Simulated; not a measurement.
**Mo₃Se₄: gradients before and after relaxing the atoms**

Start: an entry of the Crystallography Open Database (COD), atoms as given.

```cif
data_Mo3Se4
_symmetry_space_group_name_H-M 'R-3:H'
_symmetry_Int_Tables_number 148
_cell_length_a 9.5450
_cell_length_b 9.5450
_cell_length_c 11.2100
_cell_angle_alpha 90.000
_cell_angle_beta 90.000
_cell_angle_gamma 120.000
loop_
_atom_site_label
_atom_site_type_symbol
_atom_site_symmetry_multiplicity
_atom_site_Wyckoff_symbol
_atom_site_fract_x
_atom_site_fract_y
_atom_site_fract_z
Mo Mo 18 f 0.8290 0.8479 0.3940
Se7 Se 18 f 0.9621 0.6724 0.4171
Se13 Se 6 c 0.0000 0.0000 0.2137
```

One atom of each set is listed; the run and its k-mesh use a cell of 14 atoms with edges of 6.66, 6.66, 6.66 Å.

All values are calculated (DFT, PBE, plane waves and PAW (field gradients read without the response of the frozen cores, which leaves them typically 4 to 6 % off), scalar-relativistic, 420 eV cutoff, Γ-centred 5×5×5 k-points, Fermi–Dirac smearing 0.05 eV), not measured.

The largest force at the start is 0.15 eV/Å. Relaxing the ions at fixed cell moves them by 0.019 Å at most (atom 9, Se) and 0.013 Å rms. End positions:

Mo (0.8288, 0.8484, 0.3944)
Se7 (0.9615, 0.6706, 0.4181)
Se13 (0.0000, 0.0000, 0.2137)

```csv
site,moved (Å),first shell before,first shell after,V_zz before (10²¹ V/m²),η before
Mo,0.007,5 Se at 2.55–2.60 Å; also 4 Mo at 2.68–2.84 Å,5 Se at 2.54–2.61 Å; also 4 Mo at 2.68–2.83 Å,2.84,0.77
Se7,0.019,4 Mo at 2.55–2.60 Å,4 Mo at 2.54–2.61 Å,-8.17,0.77
Se13,0.001,3 Mo at 2.55 Å,3 Mo at 2.55 Å,-2.96,0.00
```

Question: What are V_zz and η after the relaxation?

Answer: 

| site | V_zz after | η after | change of V_zz |
| --- | --- | --- | --- |
| Mo | 3.36 | 0.60 | +0.52 |
| Se7 | -8.42 | 0.75 | -0.25 |
| Se13 | -3.25 | 0.00 | -0.29 |

The largest change of V_zz is on Mo, from 2.84 to 3.36. In per cent, |V_zz| changes by +18 on Mo, +3 to +10 on Se (all sites that start above 2). Where |V_zz| stays above 0.1, η moves most on Mo, from 0.77 to 0.60.

With no gap above 0.1 eV, as in a metal, the gradients can converge slowly in k. Without spin–orbit coupling (the program notes it for Mo) the gradients can shift by some per cent, and by up to a factor of two, as the program warns.

Cost: of two timed runs behind this (inputs of 14 atoms), the shorter took 56 s of wall time and the longer 2.3 min, on one thread of Intel Xeon Platinum 8259CL (Skylake/Cascade Lake). Launch command: `dft run input.yaml --threads 1 --pin off --max-ram 3072MiB --backend cpu --events-out ev --progress --plain --runs-dir out`. The hosts were shared, and the program was a development build.
